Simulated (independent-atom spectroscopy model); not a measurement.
# Li₂ZnSnS₄: neutron scattering length density

Material: Li₂ZnSnS₄, density 3.075 g/cm³ (from a DFT-relaxed cell). Calculated from tabulated bound coherent scattering lengths (real part) and cross sections, with absorption scaled as 1/v; nuclear scattering only.

Wavelength 4 Å.

* Scattering length density: 1.11 × 10⁻⁶ Å⁻²
* Critical q: 0.00746 Å⁻¹
* Absorption coefficient: 1.83 cm⁻¹
* Incoherent coefficient: 0.0112 cm⁻¹
* N × coherent cross section (no crystal structure): 0.0789 cm⁻¹
* 1/e length, absorption and incoherent: 5.43 mm
* X-ray scattering length density at Cu Kα (rₑNΣf₁, Henke): 24.0 × 10⁻⁶ Å⁻²
